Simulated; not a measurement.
**Ca2HN: Field gradients at the nuclei**

The cell is a computed structure from the Materials Project (it need not be an observed phase), taken as it stands.

Space group Fd-3m:1 (No. 227); a = 10.0882 Å.

```csv
site,Wyckoff,site symmetry,x,y,z
Ca,32e,.3m,0.6130,0.8870,0.1130
H,16c,.-3m,0.6250,0.6250,0.1250
N,16d,.-3m,0.1250,0.1250,0.6250
```

One atom of each set is listed; the run and its k-mesh use a cell of 16 atoms with edges of 7.13, 7.13, 7.13 Å.

Computed with an electronic-structure code: DFT, r2SCAN, plane waves and PAW, scalar-relativistic, 500 eV cutoff, Γ-centred 5×5×5 k-points, Fermi–Dirac smearing 0.05 eV.

Conventions: |V_zz| ≥ |V_yy| ≥ |V_xx|, η = (V_xx − V_yy)/V_zz, C_Q = eQV_zz/h.

⁴³Ca: I = 7/2, Q = -40.80 mb; 2H: I = 1, Q = 2.858 mb; ¹⁴N: I = 1, Q = 20.44 mb. Nuclear quadrupole moments: year-2017 set (Pyykkö).

```
site  atoms                        first shell  V_xx, V_yy, V_zz (10²¹ V/m²)     η  C_Q (MHz)
  Ca      8  3 N at 2.41 Å; also 3 H at 2.65 Å            -1.41, -1.41, 2.82  0.00      -2.78
   H      4                     6 Ca at 2.65 Å          0.005, 0.005, -0.010  0.00     -0.001
   N      4                     6 Ca at 2.41 Å             0.56, 0.56, -1.12  0.00     -0.553
```

An axis of threefold or higher order runs through Ca, H and N, so V_zz lies along it and η is zero.

Time and hardware: the run behind this (16 atoms in its input) took 34 s of wall time on one thread of Arm Neoverse V1. Launch command: `dft run input.yaml --threads 1 --pin off --max-ram 2560MiB --backend cpu --events-out ev --progress --plain --runs-dir out`. The host was shared, so the time is rough. The program was a development build.
